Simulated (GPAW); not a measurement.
MgAl2Ge2:

```
Ge Al Mg
1.0
     4.09356    0.00000    0.00000
    -2.04678    3.54512    0.00000
     0.00000    0.00000    6.75412
Ge Al Mg
2 2 1
Direct
  0.33333 0.66667 0.24305
  0.66667 0.33333 0.75695
  0.33333 0.66667 0.63241
  0.66667 0.33333 0.36759
  0.00000 0.00000 0.00000
```

The cell comes from a database or a generator and needn't be the stable form of this composition.

```yaml
Program: GPAW 26.7.0
Task: relaxation of cell and atoms
Functional: PBEsol
Dispersion: D3(BJ)
Potentials_or_basis: PAW data sets generated in the run's folder for this functional
Cutoff: 800 eV
Basis: pw
k_mesh: 5 × 5 × 3
Occupations: fermi-dirac, width 0.05 eV
Spin: no spin polarisation
```

At the start: pressure -1.5 GPa; volume 19.60 Å³/atom.

Problem. Where does the relaxation end?

Solution. Over 12 steps the energy falls by 7.5 meV/atom and the volume is 18.87 Å³/atom (-3.7 %); space group P-3m1 (No. 164, to 0.05 Å).

Step by step:
| step | energy change (eV) | largest force (eV/Å) | pressure (GPa) | volume (Å³) |
| --- | --- | --- | --- | --- |
| 1 | 0.0000 | 0.2570 | -1.53 | 98.02 |
| 2 | -0.0033 | 0.2373 | -1.47 | 97.86 |
| 3 | -0.0285 | 0.0915 | -0.31 | 95.28 |
| 4 | -0.0293 | 0.0679 | -0.33 | 95.34 |
| 5 | -0.0321 | 0.0143 | -0.23 | 95.21 |
| 6 | -0.0334 | 0.0477 | -0.03 | 94.86 |
| 7 | -0.0340 | 0.0638 | 0.14 | 94.56 |
| 8 | -0.0344 | 0.0642 | 0.21 | 94.40 |
| 9 | -0.0352 | 0.0570 | 0.27 | 94.20 |
| 10 | -0.0363 | 0.0404 | 0.26 | 94.07 |
| 11 | -0.0372 | 0.0320 | 0.13 | 94.17 |
| 12 | -0.0376 | 0.0182 | -0.02 | 94.37 |

Final structure:
```
CELL_PARAMETERS angstrom
4.07686 0.00000 0.00000
-2.03843 3.53066 0.00000
0.00000 0.00000 6.55635
ATOMIC_POSITIONS crystal
Ge 0.33333 0.66667 0.23373
Ge 0.66667 0.33333 0.76627
Al 0.33333 0.66667 0.63276
Al 0.66667 0.33333 0.36724
Mg 0.00000 0.00000 0.00000
```

Caveat: the real-space grid changes only in steps as the cell moves; pairwise dispersion overbinds metals, which lowers pressure and volume.

Timing: the PBEsol+D3(BJ) cell relaxation behind this (5 atoms in its input) took 4.4 min of wall time on one thread of Arm Neoverse V2. The host was shared, so the time is rough.
